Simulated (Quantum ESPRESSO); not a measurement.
# CaS (Oldhamite) (Fm-3m) in Quantum ESPRESSO: reference runs

Reference runs on CaS (Oldhamite): the cell as given and a disturbed copy.

Everything below comes from runs of Quantum ESPRESSO 7.5. Logs are shortened: lines on timing, memory, paths and dates and some standing lists are left out, and cuts for length are marked.

## 1. The structure

The structure is cubic, space group Fm-3m (No. 225). The conventional cell has a = 5.686 Å, b = 5.686 Å, c = 5.686 Å, α = 90.00°, β = 90.00°, γ = 90.00°. Around Ca (site symmetry m-3m) lie 6 S at 2.84 Å. S (site symmetry m-3m) is surrounded by 6 Ca at 2.84 Å.

## 2. Single point, PBE

pw.in

```
&CONTROL
  calculation = 'scf'
  prefix = 'pwscf'
  outdir = './tmp'
  pseudo_dir = './pseudo'
  tprnfor = .true.
  tstress = .true.
  disk_io = 'nowf'
/
&SYSTEM
  ibrav = 0
  nat = 2
  ntyp = 2
  ecutwfc = 55
  ecutrho = 440
  nbnd = 14
  occupations = 'smearing'
  smearing = 'fd'
  degauss = 0.00367493
/
&ELECTRONS
  conv_thr = 4d-10
  electron_maxstep = 120
  mixing_beta = 0.5
/
ATOMIC_SPECIES
Ca    40.0780 Ca_pbe_v1.uspp.F.UPF
S     32.0600 s_pbe_v1.4.uspp.F.UPF
CELL_PARAMETERS angstrom
   0.0000000000    2.8430000000    2.8430000000
   2.8430000000    0.0000000000    2.8430000000
   2.8430000000    2.8430000000    0.0000000000
ATOMIC_POSITIONS crystal
Ca     0.0000000000    0.0000000000    0.0000000000
S      0.5000000000    0.5000000000    0.5000000000
K_POINTS automatic
8 8 8 0 0 0
```

Potentials or basis: SSSP 1.3 efficiency PBE.

Launch:

```sh
$ OMP_NUM_THREADS=1 pw.x -in pw.in > pw.out
```

pw.out:

```text
This program is part of the open-source Quantum ESPRESSO suite
     for quantum simulation of materials; please cite
[... 9 lines left out ...]
     --------------------
     sticks:   dense  smooth     PW     G-vecs:    dense   smooth      PW
     Sum        1759     871    253                48359    16961    2741

     Using Slab Decomposition

     bravais-lattice index     =            0
     lattice parameter (alat)  =       7.5979  a.u.
     unit-cell volume          =     310.1396 (a.u.)^3
     number of atoms/cell      =            2
     number of atomic types    =            2
     number of electrons       =        16.00
     number of Kohn-Sham states=           14
     kinetic-energy cutoff     =      55.0000  Ry
     charge density cutoff     =     440.0000  Ry
     scf convergence threshold =      4.0E-10
     mixing beta               =       0.5000
     number of iterations used =            8  plain     mixing
     Exchange-correlation=  SLA  PW   PBX  PBC
                           (   1   4   3   4   0   0   0)

     celldm(1)=   7.597850  celldm(2)=   0.000000  celldm(3)=   0.000000
     celldm(4)=   0.000000  celldm(5)=   0.000000  celldm(6)=   0.000000

     crystal axes: (cart. coord. in units of alat)
               a(1) = (   0.000000   0.707107   0.707107 )
               a(2) = (   0.707107   0.000000   0.707107 )
               a(3) = (   0.707107   0.707107   0.000000 )

     reciprocal axes: (cart. coord. in units 2 pi/alat)
               b(1) = ( -0.707107  0.707107  0.707107 )
               b(2) = (  0.707107 -0.707107  0.707107 )
               b(3) = (  0.707107  0.707107 -0.707107 )

     PseudoPot. # 1 for Ca read from file:
     Ca_pbe_v1.uspp.F.UPF
     Pseudo is Ultrasoft + core correction, Zval = 10.0
     Generated by new atomic code, or converted to UPF format
     Using radial grid of  845 points,  6 beta functions with:
                l(1) =   0
                l(2) =   0
                l(3) =   1
                l(4) =   1
                l(5) =   2
                l(6) =   2
     Q(r) pseudized with  8 coefficients,  rinner =    1.500   1.500   1.500
                                                       1.500   1.500

     PseudoPot. # 2 for S  read from file:
     s_pbe_v1.4.uspp.F.UPF
     Pseudo is Ultrasoft + core correction, Zval =  6.0
     Generated by new atomic code, or converted to UPF format
     Using radial grid of  907 points,  6 beta functions with:
                l(1) =   0
                l(2) =   0
                l(3) =   1
                l(4) =   1
                l(5) =   2
                l(6) =   2
     Q(r) pseudized with  8 coefficients,  rinner =    1.300   1.300   1.300
                                                       1.300   1.300

     atomic species   valence    mass     pseudopotential
     Ca               10.00    40.07800     Ca( 1.00)
     S                 6.00    32.06000     S ( 1.00)

     48 Sym. Ops., with inversion, found

   Cartesian axes

     site n.     atom                  positions (alat units)
         1        Ca     tau(   1) = (   0.0000000   0.0000000   0.0000000  )
         2        S      tau(   2) = (   0.7071068   0.7071068   0.7071068  )

     number of k points=    29  Fermi-Dirac smearing, width (Ry)=  0.0037
                       cart. coord. in units 2pi/alat
        k(    1) = (   0.0000000   0.0000000   0.0000000), wk =   0.0039062
        k(    2) = (   0.0883883   0.0883883  -0.0883883), wk =   0.0312500
        k(    3) = (   0.1767767   0.1767767  -0.1767767), wk =   0.0312500
        k(    4) = (   0.2651650   0.2651650  -0.2651650), wk =   0.0312500
        k(    5) = (  -0.3535534  -0.3535534   0.3535534), wk =   0.0156250
        k(    6) = (   0.1767767   0.0000000   0.0000000), wk =   0.0234375
        k(    7) = (   0.2651650   0.0883883  -0.0883883), wk =   0.0937500
        k(    8) = (   0.3535534   0.1767767  -0.1767767), wk =   0.0937500
        k(    9) = (  -0.2651650  -0.4419417   0.4419417), wk =   0.0937500
        k(   10) = (  -0.1767767  -0.3535534   0.3535534), wk =   0.0937500
        k(   11) = (  -0.0883883  -0.2651650   0.2651650), wk =   0.0937500
        k(   12) = (   0.0000000  -0.1767767   0.1767767), wk =   0.0468750
        k(   13) = (   0.3535534   0.0000000   0.0000000), wk =   0.0234375
        k(   14) = (   0.4419417   0.0883883  -0.0883883), wk =   0.0937500
        k(   15) = (  -0.1767767  -0.5303301   0.5303301), wk =   0.0937500
        k(   16) = (  -0.0883883  -0.4419417   0.4419417), wk =   0.0937500
        k(   17) = (   0.0000000  -0.3535534   0.3535534), wk =   0.0468750
        k(   18) = (   0.5303301  -0.0000000   0.0000000), wk =   0.0234375
        k(   19) = (  -0.0883883  -0.6187184   0.6187184), wk =   0.0937500
        k(   20) = (   0.0000000  -0.5303301   0.5303301), wk =   0.0468750
        k(   21) = (  -0.7071068   0.0000000   0.0000000), wk =   0.0117188
        k(   22) = (   0.3535534   0.1767767   0.0000000), wk =   0.0937500
        k(   23) = (  -0.2651650  -0.4419417   0.6187184), wk =   0.1875000
        k(   24) = (  -0.1767767  -0.3535534   0.5303301), wk =   0.0937500
        k(   25) = (  -0.1767767  -0.5303301   0.7071068), wk =   0.0937500
        k(   26) = (  -0.0883883  -0.4419417   0.6187184), wk =   0.1875000
        k(   27) = (   0.0000000  -0.3535534   0.5303301), wk =   0.0937500
        k(   28) = (  -0.7071068   0.1767767  -0.0000000), wk =   0.0468750
        k(   29) = (  -0.7071068   0.3535534   0.0000000), wk =   0.0234375

     Dense  grid:    48359 G-vectors     FFT dimensions: (  54,  54,  54)

     Smooth grid:    16961 G-vectors     FFT dimensions: (  36,  36,  36)

     Check: negative core charge=   -0.000001

     Initial potential from superposition of free atoms

     starting charge      15.9945, renormalised to      16.0000
     Starting wfcs are   14 randomized atomic wfcs

     Self-consistent Calculation

     iteration #  1     ecut=    55.00 Ry     beta= 0.50
     Davidson diagonalization with overlap
     ethr =  1.00E-02,  avg # of iterations =  3.6

     Threshold (ethr) on eigenvalues was too large:
     Diagonalizing with lowered threshold

     Davidson diagonalization with overlap
     ethr =  4.87E-04,  avg # of iterations =  1.9

     total energy              =     -99.32455214 Ry
     estimated scf accuracy    <       0.07454908 Ry

     iteration #  2     ecut=    55.00 Ry     beta= 0.50
     Davidson diagonalization with overlap
     ethr =  4.66E-04,  avg # of iterations =  2.2

     total energy              =     -99.34067817 Ry
     estimated scf accuracy    <       0.00586238 Ry

     iteration #  3     ecut=    55.00 Ry     beta= 0.50
     Davidson diagonalization with overlap
     ethr =  3.66E-05,  avg # of iterations =  3.2

     total energy              =     -99.34193351 Ry
     estimated scf accuracy    <       0.00110600 Ry

     iteration #  4     ecut=    55.00 Ry     beta= 0.50
     Davidson diagonalization with overlap
     ethr =  6.91E-06,  avg # of iterations =  2.5

     total energy              =     -99.34201600 Ry
     estimated scf accuracy    <       0.00006343 Ry

     iteration #  5     ecut=    55.00 Ry     beta= 0.50
     Davidson diagonalization with overlap
     ethr =  3.96E-07,  avg # of iterations =  2.6

     total energy              =     -99.34202841 Ry
     estimated scf accuracy    <       0.00000049 Ry

     iteration #  6     ecut=    55.00 Ry     beta= 0.50
     Davidson diagonalization with overlap
     ethr =  3.08E-09,  avg # of iterations =  4.7

     total energy              =     -99.34202967 Ry
     estimated scf accuracy    <       0.00000050 Ry

     iteration #  7     ecut=    55.00 Ry     beta= 0.50
     Davidson diagonalization with overlap
     ethr =  3.08E-09,  avg # of iterations =  1.4

     total energy              =     -99.34202967 Ry
     estimated scf accuracy    <       0.00000007 Ry

     iteration #  8     ecut=    55.00 Ry     beta= 0.50
     Davidson diagonalization with overlap
     ethr =  4.20E-10,  avg # of iterations =  2.0

     total energy              =     -99.34202969 Ry
     estimated scf accuracy    <       0.00000001 Ry

     iteration #  9     ecut=    55.00 Ry     beta= 0.50
     Davidson diagonalization with overlap
     ethr =  7.67E-11,  avg # of iterations =  2.0

     total energy              =     -99.34202969 Ry
     estimated scf accuracy    <          6.8E-10 Ry

     iteration # 10     ecut=    55.00 Ry     beta= 0.50
     Davidson diagonalization with overlap
     ethr =  4.27E-12,  avg # of iterations =  2.1

     End of self-consistent calculation

          k = 0.0000 0.0000 0.0000 (  2109 PWs)   bands (ev):

   -33.1252 -14.1010 -14.1010 -14.1010  -5.2568   6.0777   6.0777   6.0777
    10.2441  10.2441  10.2441  10.2613  10.8371  10.8371

          k = 0.0884 0.0884-0.0884 (  2124 PWs)   bands (ev):

   -33.1235 -14.1265 -14.1029 -14.1029  -5.1485   5.4169   5.8520   5.8520
    10.2424  10.4731  10.4731  11.0296  11.2461  11.2461

          k = 0.1768 0.1768-0.1768 (  2127 PWs)   bands (ev):

   -33.1194 -14.1871 -14.1076 -14.1076  -4.8735   4.2503   5.4076   5.4076
    10.3690  11.0540  11.0540  12.2649  12.2649  12.3705

          k = 0.2652 0.2652-0.2652 (  2132 PWs)   bands (ev):

   -33.1153 -14.2461 -14.1122 -14.1122  -4.5744   3.3258   5.0495   5.0495
    10.8023  11.8275  11.8275  12.6889  13.4361  13.4361

          k =-0.3536-0.3536 0.3536 (  2138 PWs)   bands (ev):

   -33.1136 -14.2701 -14.1142 -14.1142  -4.4413   2.9762   4.9180   4.9180
    11.3023  12.1569  12.2891  12.2891  14.2516  14.2517

          k = 0.1768 0.0000 0.0000 (  2133 PWs)   bands (ev):

   -33.1230 -14.1250 -14.1081 -14.1081  -5.1199   5.1811   5.8771   5.8771
     9.8826  10.6931  10.8075  10.8075  10.9485  12.0644

          k = 0.2652 0.0884-0.0884 (  2122 PWs)   bands (ev):

   -33.1197 -14.1685 -14.1152 -14.1120  -4.9201   4.4063   5.4745   5.5777
     9.8413  11.0972  11.2304  11.6175  11.6256  13.2857

          k = 0.3536 0.1768-0.1768 (  2125 PWs)   bands (ev):

   -33.1156 -14.2237 -14.1199 -14.1188  -4.6505   3.6279   5.0034   5.2046
    10.2263  11.8117  11.9445  12.5213  12.5231  13.9513

          k =-0.2652-0.4419 0.4419 (  2134 PWs)   bands (ev):

   -33.1131 -14.2566 -14.1267 -14.1195  -4.4698   3.1753   4.7820   4.9651
    10.9377  12.1329  12.3621  12.5451  13.4666  14.1533

          k =-0.1768-0.3536 0.3536 (  2134 PWs)   bands (ev):

   -33.1137 -14.2494 -14.1306 -14.1143  -4.5036   3.2609   4.8540   4.9485
    11.0579  11.8746  12.1281  12.6797  13.0505  14.2416

          k =-0.0884-0.2652 0.2652 (  2138 PWs)   bands (ev):

   -33.1170 -14.2072 -14.1272 -14.1072  -4.7274   3.8573   5.1608   5.1844
    10.5965  11.1425  11.7411  11.8991  12.9820  13.3793

          k = 0.0000-0.1768 0.1768 (  2123 PWs)   bands (ev):

   -33.1210 -14.1560 -14.1159 -14.1025  -4.9920   4.7154   5.5261   5.6344
    10.3868  10.6130  10.9300  11.1097  12.1611  12.2448

          k = 0.3536 0.0000 0.0000 (  2141 PWs)   bands (ev):

   -33.1176 -14.1745 -14.1255 -14.1255  -4.8440   4.1101   5.5437   5.5437
     9.1848  11.2336  11.2916  11.9858  11.9858  14.5184

          k = 0.4419 0.0884-0.0884 (  2126 PWs)   bands (ev):

   -33.1143 -14.2054 -14.1359 -14.1326  -4.6874   3.7952   5.1428   5.3278
     9.2454  11.6650  11.9506  12.4801  12.4984  14.5442

          k =-0.1768-0.5303 0.5303 (  2136 PWs)   bands (ev):

   -33.1118 -14.2275 -14.1529 -14.1322  -4.5371   3.6294   4.6085   5.0843
     9.8958  12.3872  12.4884  12.6340  12.8726  13.7330

          k =-0.0884-0.4419 0.4419 (  2141 PWs)   bands (ev):

   -33.1116 -14.2281 -14.1666 -14.1247  -4.4839   3.5646   4.4390   4.9490
    10.9146  11.7619  12.1459  12.5034  13.6275  13.9238

          k = 0.0000-0.3536 0.3536 (  2135 PWs)   bands (ev):

   -33.1137 -14.2193 -14.1565 -14.1143  -4.5641   3.6066   4.7297   4.9798
    11.2199  11.5588  11.7220  12.1337  13.2434  14.2345

          k = 0.5303-0.0000 0.0000 (  2128 PWs)   bands (ev):

   -33.1122 -14.2125 -14.1430 -14.1430  -4.6675   3.7631   5.3326   5.3326
     8.6332  11.5458  11.9779  12.7575  12.7575  13.5812

          k =-0.0884-0.6187 0.6187 (  2143 PWs)   bands (ev):

   -33.1106 -14.2186 -14.1583 -14.1450  -4.6024   3.8152   4.9276   5.2126
     8.8909  11.9158  12.5473  12.7222  12.7848  12.9527

          k = 0.0000-0.5303 0.5303 (  2141 PWs)   bands (ev):

   -33.1103 -14.2037 -14.1897 -14.1374  -4.5265   4.0347   4.2035   5.0533
     9.7592  12.3954  12.5138  12.5221  12.6767  13.6019

          k =-0.7071 0.0000 0.0000 (  2100 PWs)   bands (ev):

   -33.1100 -14.2250 -14.1502 -14.1502  -4.6290   3.7936   5.2689   5.2689
     8.4327  11.6847  12.1230  12.8729  12.8808  12.8808

          k = 0.3536 0.1768 0.0000 (  2139 PWs)   bands (ev):

   -33.1164 -14.1966 -14.1346 -14.1153  -4.7418   3.9264   5.2254   5.2305
     9.8846  11.3916  11.8068  11.9663  12.4904  14.1865

          k =-0.2652-0.4419 0.6187 (  2135 PWs)   bands (ev):

   -33.1132 -14.2261 -14.1479 -14.1227  -4.5560   3.5728   4.7674   4.9973
    10.3944  11.9481  12.2395  12.3663  13.0109  14.4971

          k =-0.1768-0.3536 0.5303 (  2132 PWs)   bands (ev):

   -33.1118 -14.2388 -14.1511 -14.1274  -4.4764   3.4410   4.5776   4.9080
    11.0661  11.3898  12.5319  12.8502  13.1279  14.0915

          k =-0.1768-0.5303 0.7071 (  2142 PWs)   bands (ev):

   -33.1119 -14.2147 -14.1534 -14.1400  -4.5961   3.7630   4.9626   5.0080
     9.4107  11.8003  12.4628  12.7131  12.7978  13.6296

          k =-0.0884-0.4419 0.6187 (  2149 PWs)   bands (ev):

   -33.1105 -14.2107 -14.1743 -14.1439  -4.5193   3.9037   4.4206   4.8672
    10.1430  11.7843  12.3021  12.7138  12.7989  14.2737

          k = 0.0000-0.3536 0.5303 (  2154 PWs)   bands (ev):

   -33.1110 -14.2113 -14.1785 -14.1344  -4.5017   3.7889   4.3991   4.8497
    11.0320  11.1613  12.1525  12.5964  13.1439  14.7912

          k =-0.7071 0.1768-0.0000 (  2150 PWs)   bands (ev):

   -33.1100 -14.2141 -14.1612 -14.1553  -4.5713   3.9158   4.8712   4.8764
     9.2389  11.9117  12.4040  12.6822  12.8851  13.2187

          k =-0.7071 0.3536 0.0000 (  2148 PWs)   bands (ev):

   -33.1100 -14.1876 -14.1876 -14.1604  -4.5122   4.2909   4.2909   4.5244
    10.9091  10.9091  12.0871  12.5205  12.8894  15.4298

     the Fermi energy is     7.4125 ev

!    total energy              =     -99.34202969 Ry
     estimated scf accuracy    <          5.3E-11 Ry
     smearing contrib. (-TS)   =      -0.00000000 Ry
     internal energy E=F+TS    =     -99.34202969 Ry

     The total energy is F=E-TS. E is the sum of the following terms:
     one-electron contribution =     -27.57872639 Ry
     hartree contribution      =      18.91391769 Ry
     xc contribution           =     -20.47616007 Ry
     ewald contribution        =     -70.20106092 Ry

     convergence has been achieved in  10 iterations

     Forces acting on atoms (cartesian axes, Ry/au):

     atom    1 type  1   force =    -0.00000000   -0.00000000    0.00000000
     atom    2 type  2   force =    -0.00000000    0.00000000    0.00000000

     Total force =     0.000000     Total SCF correction =     0.000000

     Computing stress (Cartesian axis) and pressure

          total   stress  (Ry/bohr**3)                   (kbar)     P=        7.52
   0.00005109  -0.00000000  -0.00000000            7.52       -0.00       -0.00
  -0.00000000   0.00005109  -0.00000000           -0.00        7.52       -0.00
  -0.00000000  -0.00000000   0.00005109           -0.00       -0.00        7.52

=------------------------------------------------------------------------------=
   JOB DONE.
=------------------------------------------------------------------------------=
```

It took 26 s on 1 thread of Arm Neoverse V1, shared host; peak memory 0.21 GiB.

Results:

```
Free energy            : -1351.6172 eV
Pressure               : 0.8 GPa
Band gap on the k mesh : 2.35 eV, indirect (least direct gap 3.16 eV)
```

A k mesh can miss the band edges. As with any semilocal functional, this PBE gap is likely too small.

## 3. Single point, PBE (atoms moved at random, drawn with an rms of 0.05 Å)

Changes to pw.in since step 2:

```diff
@@ -33,4 +33,4 @@
 ATOMIC_POSITIONS crystal
-Ca     0.0000000000    0.0000000000    0.0000000000
-S      0.5000000000    0.5000000000    0.5000000000
+Ca    -0.0049890000    0.0048870000   -0.0026080000
+S      0.5100170000    0.5018880000    0.4988430000
 K_POINTS automatic
```

Potentials or basis: SSSP 1.3 efficiency PBE.

Launch:

```sh
$ OMP_NUM_THREADS=1 pw.x -in pw.in > pw.out
```

Wall time 2.2 min (1 thread of Arm Neoverse V1, shared host); peak memory 0.31 GiB.

Results (log left out):

| Quantity | Value |
| --- | --- |
| Free energy | -1351.6117 eV |
| Pressure | 0.8 GPa |
| Largest force | 0.187 eV/Å |
| Band gap on the k mesh | 2.37 eV, indirect (least direct gap 3.17 eV) |

Forces in eV/Å, atoms in the order of the input:
```
Ca  -0.014  0.151  0.110
S    0.014 -0.151 -0.110
```

Stress tensor (GPa, compression positive):
```
 0.74  0.00  0.00
 0.00  0.91 -0.03
 0.00 -0.03  0.83
```

Levels at points of the mesh, in eV from the valence-band top:
| k point | band 5 | band 6 | band 7 | band 8 | band 9 | band 10 | band 11 | band 12 |
| --- | --- | --- | --- | --- | --- | --- | --- | --- |
| (0.00, 0.00, 0.00) | -11.33 | 0.00 | 0.00 | 0.00 | 4.17 | 4.18 | 4.19 | 4.19 |
| (0.00, 0.00, -0.50) | -10.51 | -3.09 | -1.15 | -1.15 | 5.21 | 6.08 | 6.21 | 6.22 |
| (0.00, -0.50, -0.50) | -10.70 | -2.28 | -0.81 | -0.81 | 2.37 | 5.62 | 6.05 | 6.80 |
| (0.50, 0.50, 0.50) | -10.51 | -3.09 | -1.16 | -1.15 | 5.22 | 6.09 | 6.21 | 6.22 |
| (-0.50, 0.00, 0.00) | -10.51 | -3.09 | -1.16 | -1.15 | 5.23 | 6.09 | 6.21 | 6.22 |
| (0.00, -0.50, 0.00) | -10.51 | -3.09 | -1.15 | -1.15 | 5.21 | 6.08 | 6.21 | 6.22 |
| (-0.50, 0.00, -0.50) | -10.70 | -2.28 | -0.81 | -0.80 | 2.37 | 5.62 | 6.05 | 6.79 |
| (-0.50, -0.50, 0.00) | -10.70 | -2.28 | -0.81 | -0.80 | 2.37 | 5.62 | 6.05 | 6.80 |

A k mesh can miss the band edges.
